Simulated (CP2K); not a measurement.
# MgSiP2 (I-42d) in CP2K: settings compared, part 3 of 3

CP2K 2026.2. Earlier steps stand in the parts before.

## 5. Band structure, r2SCAN

mgsip2_bands.inp

```
&GLOBAL
  PROJECT mgsip2_bands
  RUN_TYPE ENERGY_FORCE
  PRINT_LEVEL LOW
&END GLOBAL
&FORCE_EVAL
  METHOD QS
  STRESS_TENSOR ANALYTICAL
  &DFT
    BASIS_SET_FILE_NAME BASIS_MOLOPT_UZH
    POTENTIAL_FILE_NAME POTENTIAL_UZH
    &MGRID
      CUTOFF 1400
      REL_CUTOFF 60
      NGRIDS 5
    &END MGRID
    &QS
      METHOD GPW
      EPS_DEFAULT 1.0E-10
    &END QS
    &KPOINTS
      SCHEME MONKHORST-PACK 7 7 7
      GAMMA_CENTERED T
      SYMMETRY T
      SYMMETRY_BACKEND SPGLIB
    &END KPOINTS
    &SCF
      SCF_GUESS ATOMIC
      EPS_SCF 1.0E-6
      MAX_SCF 100
      ADDED_MOS 22
      CHOLESKY OFF
      EPS_EIGVAL 1.0E-7
      &DIAGONALIZATION ON
        ALGORITHM STANDARD
      &END DIAGONALIZATION
      &MIXING ON
        METHOD BROYDEN_MIXING
        ALPHA 0.4
        BETA 1.5
        NBUFFER 8
      &END MIXING
      &SMEAR ON
        METHOD FERMI_DIRAC
        ELECTRONIC_TEMPERATURE [K] 116.045
      &END SMEAR
    &END SCF
    &XC
      &XC_FUNCTIONAL
        &MGGA_X_R2SCAN
        &END MGGA_X_R2SCAN
        &MGGA_C_R2SCAN
        &END MGGA_C_R2SCAN
      &END XC_FUNCTIONAL
    &END XC
    &PRINT
      &KPOINTS ON
      &END KPOINTS
      &MULLIKEN ON
      &END MULLIKEN
      &MO ON
        ENERGIES T
        OCCUPATION_NUMBERS T
        &EACH
          QS_SCF 0
        &END EACH
        ADD_LAST NUMERIC
      &END MO
      &BAND_STRUCTURE
        FILE_NAME bands.bs
        ADDED_MOS 2
        &KPOINT_SET
          UNITS B_VECTOR
          NPOINTS 8
          SPECIAL_POINT GAMMA 0.00000000 0.00000000 0.00000000
          SPECIAL_POINT X 0.00000000 0.00000000 0.50000000
          SPECIAL_POINT Y -0.16058362 0.16058362 0.50000000
          SPECIAL_POINT S -0.33029181 0.33029181 0.33029181
          SPECIAL_POINT GAMMA 0.00000000 0.00000000 0.00000000
          SPECIAL_POINT Z 0.50000000 0.50000000 -0.50000000
          SPECIAL_POINT S1 0.33029181 0.66970819 -0.33029181
          SPECIAL_POINT N 0.00000000 0.50000000 0.00000000
          SPECIAL_POINT P 0.25000000 0.25000000 0.25000000
          SPECIAL_POINT Y1 0.50000000 0.50000000 -0.16058362
          SPECIAL_POINT Z 0.50000000 0.50000000 -0.50000000
        &END KPOINT_SET
        &KPOINT_SET
          UNITS B_VECTOR
          NPOINTS 8
          SPECIAL_POINT X 0.00000000 0.00000000 0.50000000
          SPECIAL_POINT P 0.25000000 0.25000000 0.25000000
        &END KPOINT_SET
      &END BAND_STRUCTURE
    &END PRINT
  &END DFT
  &SUBSYS
    &CELL
      ABC 6.4685529100 6.4685529101 6.4685529100
      ALPHA_BETA_GAMMA 127.5092397635 127.5092397636 77.4213999708
      PERIODIC XYZ
    &END CELL
    &COORD
      P   1.7396132495 3.8826769201 0.0809071579
      P   4.9738897045 3.8826769202 1.9417717897
      P   0.2297032734 -2.3043529688 3.9644507373
      P   0.9340598642 0.8522949337 2.1035861055
      Si  3.2342764550 0.0000000000 2.0226789476
      Si  0.0000000000 0.0000000000 0.0000000000
      Mg  0.7043565908 3.1566479026 2.0226789476
      Mg  3.9386330458 3.1566479026 0.0000000000
    &END COORD
    &KIND P
      BASIS_SET TZVP-MOLOPT-SCAN-GTH-q5
      POTENTIAL GTH-SCAN-q5
    &END KIND
    &KIND Si
      BASIS_SET TZVP-MOLOPT-SCAN-GTH-q4
      POTENTIAL GTH-SCAN-q4
    &END KIND
    &KIND Mg
      BASIS_SET TZVP-MOLOPT-SCAN-GTH-q10
      POTENTIAL GTH-SCAN-q10
    &END KIND
    &PRINT
      &ATOMIC_COORDINATES ON
      &END ATOMIC_COORDINATES
      &CELL ON
      &END CELL
      &SYMMETRY ON
      &END SYMMETRY
    &END PRINT
  &END SUBSYS
  &PRINT
    &FORCES ON
    &END FORCES
    &STRESS_TENSOR ON
    &END STRESS_TENSOR
  &END PRINT
&END FORCE_EVAL
```

Potentials or basis: POTENTIAL_UZH P GTH-SCAN-q5, Si GTH-SCAN-q4, Mg GTH-SCAN-q10; TZVP-MOLOPT-SCAN-GTH basis.

Command:

```
$ OMP_NUM_THREADS=1 mpirun -n 3 cp2k.psmp -i mgsip2_bands.inp -o mgsip2_bands.out
```

mgsip2_bands.out:

```text

 CP2K| version string:                                       CP2K version 2026.2
 CP2K| Input file name                                          mgsip2_bands.inp

 GLOBAL| Force Environment number                                              1
 GLOBAL| Basis set file name                                    BASIS_MOLOPT_UZH
 GLOBAL| Potential file name                                       POTENTIAL_UZH
 GLOBAL| MM Potential file name                                     MM_POTENTIAL
 GLOBAL| Coordinate file name                                      __STD_INPUT__
 GLOBAL| Method name                                                        CP2K
 GLOBAL| Project name                                               mgsip2_bands
 GLOBAL| Run type                                                   ENERGY_FORCE
 GLOBAL| FFT library                                                       FFTW3
 GLOBAL| Diagonalization library                                       ScaLAPACK
 GLOBAL| Cholesky decomposition library                                ScaLAPACK
 GLOBAL| DGEMM library                                                      BLAS
 GLOBAL| Direct generalized diagonalization requested                          F
 GLOBAL| Matrix multiplication library                                 ScaLAPACK
 GLOBAL| Global print level                                                  LOW
 GLOBAL| Total number of message passing processes                             3
 GLOBAL| Number of threads for this process                                    1
 GLOBAL| CPU model name                                                  UNKNOWN

 CELL| Volume [angstrom^3]:                                           165.203872
 CELL| Vector a [angstrom]:       6.469     0.000     0.000   |a| =     6.468553
 CELL| Vector b [angstrom]:       1.409     6.313     0.000   |b| =     6.468553
 CELL| Vector c [angstrom]:      -3.939    -3.157     4.045   |c| =     6.468553
 CELL| Angle (b,c), alpha [degree]:                                   127.509240
 CELL| Angle (a,c), beta  [degree]:                                   127.509240
 CELL| Angle (a,b), gamma [degree]:                                    77.421400
 CELL| Numerically orthorhombic:                                              NO
 CELL| Periodicity                                                           XYZ

 CELL_REF| Volume [angstrom^3]:                                       165.203872
 CELL_REF| Vector a [angstrom     6.469     0.000     0.000   |a| =     6.468553
 CELL_REF| Vector b [angstrom     1.409     6.313     0.000   |b| =     6.468553
 CELL_REF| Vector c [angstrom    -3.939    -3.157     4.045   |c| =     6.468553
[... 925 lines left out ...]
       4     P        1          5.792658                             -0.792658
       5     Si       2          3.496224                              0.503776
       6     Si       2          3.496224                              0.503776
       7     Mg       3          8.918438                              1.081562
       8     Mg       3          8.918463                              1.081537
 # Total charge                             48.000000                 -0.000000

 !-----------------------------------------------------------------------------!

 KPOINTS| Band Structure Calculation
 KPOINTS| Number of k-point sets                                               2
 KPOINTS| Number of added MOs/bands                                            2
 KPOINTS| Number of k-points in set    1                                      81
 KPOINTS| In units of b-vector [2pi/Bohr]
 KPOINTS| Special point     1       GAMMA     0.000000     0.000000     0.000000
 KPOINTS| Special point     2           X     0.000000     0.000000     0.500000
 KPOINTS| Special point     3           Y    -0.160584     0.160584     0.500000
 KPOINTS| Special point     4           S    -0.330292     0.330292     0.330292
 KPOINTS| Special point     5       GAMMA     0.000000     0.000000     0.000000
 KPOINTS| Special point     6           Z     0.500000     0.500000    -0.500000
 KPOINTS| Special point     7          S1     0.330292     0.669708    -0.330292
 KPOINTS| Special point     8           N     0.000000     0.500000     0.000000
 KPOINTS| Special point     9           P     0.250000     0.250000     0.250000
 KPOINTS| Special point    10          Y1     0.500000     0.500000    -0.160584
 KPOINTS| Special point    11           Z     0.500000     0.500000    -0.500000
 KPOINTS| Number of k-points in set    2                                       9
 KPOINTS| In units of b-vector [2pi/Bohr]
 KPOINTS| Special point     1           X     0.000000     0.000000     0.500000
 KPOINTS| Special point     2           P     0.250000     0.250000     0.250000

 ENERGY| Total FORCE_EVAL ( QS ) energy [hartree]           -160.920519362063857

 FORCES| Atomic forces [hartree/bohr]
 FORCES|   Atom     x               y               z               |f|
 FORCES|      1 -3.70936855E-02  4.62777370E-02 -5.93126165E-02   8.38782268E-02
 FORCES|      2 -3.70892950E-02  4.62803500E-02  5.93101552E-02   8.38759865E-02
 FORCES|      3  3.70928254E-02 -4.62767134E-02  5.93114515E-02   8.38764578E-02
 FORCES|      4  3.70879211E-02 -4.62829997E-02 -5.93100243E-02   8.38767485E-02
 FORCES|      5  1.69168045E-06 -1.59873323E-06  1.16010210E-06   2.60068598E-06
 FORCES|      6 -9.61738375E-07  2.00054885E-06  9.65260121E-07   2.42050893E-06
 FORCES|      7 -2.47068153E-05 -1.25841851E-05 -6.88023432E-06   2.85679201E-05
 FORCES|      8 -2.07742374E-05  2.78624077E-05  7.21697459E-05   8.01021531E-05
 FORCES| Sum    -4.69851477E-05  1.40538896E-05  6.63806754E-05
 FORCES| Total atomic force                                       8.25318726E-05

 STRESS| Analytical stress tensor [bar]
 STRESS|                        x                   y                   z
 STRESS|      x        4.42149730332E+04   3.26183564690E+04  -1.29339765044E+02
 STRESS|      y        3.26183564690E+04   2.96584827750E+04  -1.04111907217E+02
 STRESS|      z       -1.29339765044E+02  -1.04111907217E+02   3.45764941728E+03
 STRESS| 1/3 Trace                                             2.57770350752E+04
 STRESS| Determinant                                           8.55297298506E+11

 STRESS| Eigenvectors and eigenvalues of the analytical stress tensor [bar]
 STRESS|                        1                   2                   3
 STRESS| Eigenvalues   3.45723523667E+03   3.51622685641E+03   7.03576431325E+04
 STRESS|      x          -0.001798083401     -0.625389165271      0.780310937292
 STRESS|      y           0.006211927705      0.780290157806      0.625386825561
 STRESS|      z           0.999979089207     -0.005971732800     -0.002481845501
```

Run time: 98 s. Hardware: 3 MPI ranks of Arm Neoverse V1, shared host.

Results:

```yaml
Free_energy: -4378.8700 eV
Pressure: 2.6 GPa
Largest_force: 4.313 eV/Å
Band_gap_on_the_k_mesh: 1.00 eV, indirect (least direct gap 1.21 eV)
Band_gap_along_the_path: 1.00 eV, indirect (least direct gap 1.21 eV)
Mulliken_charges: P -0.79; Si +0.50; Mg +1.08 e
```

Forces on the atoms (eV/Å):
```
P   -1.907  2.380 -3.050
P   -1.907  2.380  3.050
P    1.907 -2.380  3.050
P    1.907 -2.380 -3.050
Si   0.000  0.000  0.000
Si   0.000  0.000  0.000
Mg  -0.001 -0.001  0.000
Mg  -0.001  0.001  0.004
```

Levels at the corners of the path, in eV from the valence-band top:
```tsv
point	band 21	band 22	band 23	band 24	band 25	band 26	band 27	band 28
Γ	-2.92	-0.53	-0.53	0.00	1.21	1.24	2.30	3.42
X	-1.56	-1.56	-0.65	-0.65	1.46	1.46	2.97	2.97
Y	-1.67	-1.67	-0.94	-0.94	1.88	1.88	3.48	3.48
S	-2.13	-1.81	-1.11	-0.79	1.77	2.49	2.82	3.40
Γ	-2.92	-0.53	-0.53	0.00	1.21	1.24	2.30	3.42
Z	-2.36	-2.36	-1.51	-1.51	1.05	1.05	2.06	2.06
S1	-2.13	-1.81	-1.11	-0.79	1.77	2.49	2.82	3.40
N	-2.09	-1.59	-1.42	-0.92	2.63	2.81	3.35	3.93
P	-1.36	-1.36	-1.32	-1.32	1.78	1.78	2.98	2.98
Y1	-1.67	-1.67	-0.94	-0.94	1.88	1.88	3.48	3.48
Z	-2.36	-2.36	-1.51	-1.51	1.05	1.05	2.06	2.06
X	-1.56	-1.56	-0.65	-0.65	1.46	1.46	2.97	2.97
P	-1.36	-1.36	-1.32	-1.32	1.78	1.78	2.98	2.98
```

Caveat: Mulliken charges move with the basis; the basis of atomic orbitals isn't converged, which shifts pressures, moduli and gaps; forces of over 1 eV/Å show positions far from the minimum, so gaps and moduli don't describe the material at rest. r2SCAN opens gaps a little over a GGA but as a rule still falls short of measured ones.

## 6. Band structure, TB-mBJ

Edit mgsip2_bands.inp of step 5 so:

```diff
@@ -2,3 +2,3 @@
   PROJECT mgsip2_bands
-  RUN_TYPE ENERGY_FORCE
+  RUN_TYPE ENERGY
   PRINT_LEVEL LOW
@@ -7,3 +7,2 @@
   METHOD QS
-  STRESS_TENSOR ANALYTICAL
   &DFT
@@ -14,3 +13,3 @@
       REL_CUTOFF 60
-      NGRIDS 5
+      NGRIDS 4
     &END MGRID
@@ -18,3 +17,3 @@
       METHOD GPW
-      EPS_DEFAULT 1.0E-10
+      EPS_DEFAULT 1.0E-9
     &END QS
@@ -44,3 +43,3 @@
         METHOD FERMI_DIRAC
-        ELECTRONIC_TEMPERATURE [K] 116.045
+        ELECTRONIC_TEMPERATURE [K] 580.226
       &END SMEAR
@@ -49,6 +48,6 @@
       &XC_FUNCTIONAL
-        &MGGA_X_R2SCAN
-        &END MGGA_X_R2SCAN
-        &MGGA_C_R2SCAN
-        &END MGGA_C_R2SCAN
+        &MGGA_X_TB09
+        &END MGGA_X_TB09
+        &LDA_C_PW
+        &END LDA_C_PW
       &END XC_FUNCTIONAL
@@ -73,3 +72,3 @@
           UNITS B_VECTOR
-          NPOINTS 8
+          NPOINTS 6
           SPECIAL_POINT GAMMA 0.00000000 0.00000000 0.00000000
@@ -88,3 +87,3 @@
           UNITS B_VECTOR
-          NPOINTS 8
+          NPOINTS 6
           SPECIAL_POINT X 0.00000000 0.00000000 0.50000000
@@ -97,4 +96,5 @@
     &CELL
-      ABC 6.4685529100 6.4685529101 6.4685529100
-      ALPHA_BETA_GAMMA 127.5092397635 127.5092397636 77.4213999708
+      A 6.4685529100 0.0000000000 0.0000000000
+      B 1.4087131816 6.3132958051 0.0000000000
+      C -3.9386330458 -3.1566479025 4.0453578952
       PERIODIC XYZ
@@ -112,12 +112,12 @@
     &KIND P
-      BASIS_SET TZVP-MOLOPT-SCAN-GTH-q5
-      POTENTIAL GTH-SCAN-q5
+      BASIS_SET TZVP-MOLOPT-PBE-GTH-q5
+      POTENTIAL GTH-PBE-q5
     &END KIND
     &KIND Si
-      BASIS_SET TZVP-MOLOPT-SCAN-GTH-q4
-      POTENTIAL GTH-SCAN-q4
+      BASIS_SET TZVP-MOLOPT-PBE-GTH-q4
+      POTENTIAL GTH-PBE-q4
     &END KIND
     &KIND Mg
-      BASIS_SET TZVP-MOLOPT-SCAN-GTH-q10
-      POTENTIAL GTH-SCAN-q10
+      BASIS_SET TZVP-MOLOPT-PBE-GTH-q10
+      POTENTIAL GTH-PBE-q10
     &END KIND
@@ -128,4 +128,2 @@
       &END CELL
-      &SYMMETRY ON
-      &END SYMMETRY
     &END PRINT
@@ -135,4 +133,2 @@
     &END FORCES
-    &STRESS_TENSOR ON
-    &END STRESS_TENSOR
   &END PRINT
```

Potentials or basis: POTENTIAL_UZH P GTH-PBE-q5, Si GTH-PBE-q4, Mg GTH-PBE-q10; TZVP-MOLOPT-PBE-GTH basis.

Command:

```
$ OMP_NUM_THREADS=1 mpirun -n 3 cp2k.psmp -i mgsip2_bands.inp -o mgsip2_bands.out
```

Run time: 3.9 min. Hardware: 3 MPI ranks of Arm Neoverse V1, shared host.

The run converged. Its results:

- Band gap on the k mesh: 1.20 eV, indirect (least direct gap 1.32 eV)
- Band gap along the path: 1.20 eV, indirect (least direct gap 1.32 eV)
- Mulliken charges: P -0.84; Si +0.46; Mg +1.22 e

Levels at the corners of the path, in eV from the valence-band top:
```csv
point,band 22,band 23,band 24,band 25,band 26,band 27
Γ,-0.52,-0.52,0.00,1.32,1.38,2.58
X,-1.47,-0.59,-0.59,1.71,1.72,3.05
Y,-1.56,-0.87,-0.87,2.10,2.10,3.58
S,-1.67,-1.03,-0.73,1.99,2.73,2.93
Γ,-0.52,-0.52,0.00,1.32,1.38,2.58
Z,-2.18,-1.40,-1.40,1.31,1.31,2.11
S1,-1.67,-1.03,-0.73,1.99,2.73,2.93
N,-1.46,-1.33,-0.83,2.85,3.05,3.46
P,-1.27,-1.21,-1.21,2.02,2.03,3.06
Y1,-1.56,-0.87,-0.87,2.10,2.10,3.58
Z,-2.18,-1.40,-1.40,1.31,1.31,2.11
X,-1.47,-0.59,-0.59,1.71,1.72,3.05
P,-1.27,-1.21,-1.21,2.02,2.03,3.06
```

Caveat: Mulliken charges move with the basis; this is a model potential without an energy functional, so only levels have meaning; the potentials were made for another functional, which shifts forces and pressure; the basis of atomic orbitals isn't converged, which shifts pressures, moduli and gaps.

## 7. Overview

```tsv
level	potentials or basis	smearing	EPS_DEFAULT	NGRIDS	points a segment of the path (NPOINTS)	bands added on the path	gap on the mesh (eV)	pressure (GPa)	largest force (eV/Å)
PBE	POTENTIAL_UZH P GTH-PBE-q5, Si GTH-PBE-q4, Mg GTH-PBE-q10; TZVP-MOLOPT-PBE-GTH basis	fermi-dirac 0.01 eV	1.0E-9	4	6	4	0.77	3.9	4.12
LDA	GTH_POTENTIALS P GTH-PADE-q5, Si GTH-PADE-q4, Mg GTH-PADE-q10; TZVP-MOLOPT-PBE-GTH basis	fermi-dirac 0.0259 eV	1.0E-9	4	10	2	0.66	0.4	4.00
PBEsol	POTENTIAL_UZH P GTH-PBE-q5, Si GTH-PBE-q4, Mg GTH-PBE-q10; TZVP-MOLOPT-PBE-GTH basis	fermi-dirac 0.01 eV	1.0E-10	4	10	2	0.69	2.7	4.07
r2SCAN	POTENTIAL_UZH P GTH-SCAN-q5, Si GTH-SCAN-q4, Mg GTH-SCAN-q10; TZVP-MOLOPT-SCAN-GTH basis	fermi-dirac 0.01 eV	1.0E-10	5	8	2	1.00	2.6	4.31
TB-mBJ	POTENTIAL_UZH P GTH-PBE-q5, Si GTH-PBE-q4, Mg GTH-PBE-q10; TZVP-MOLOPT-PBE-GTH basis	fermi-dirac 0.05 eV	1.0E-9	4	6	2	1.20	-	-
```

Alike in all rows: task band structure; no spin polarisation; cell as given; k mesh 7 × 7 × 7.

Caveats: the basis of atomic orbitals isn't converged, which shifts pressures, moduli and gaps; forces of over 1 eV/Å show positions far from the minimum, so gaps and moduli don't describe the material at rest (some runs); the potentials were made for another functional, which shifts forces and pressure (some runs); this is a model potential without an energy functional, so only levels have meaning (some runs).

Total energies depend on the potentials used, so only differences within one code and one set of settings carry meaning.
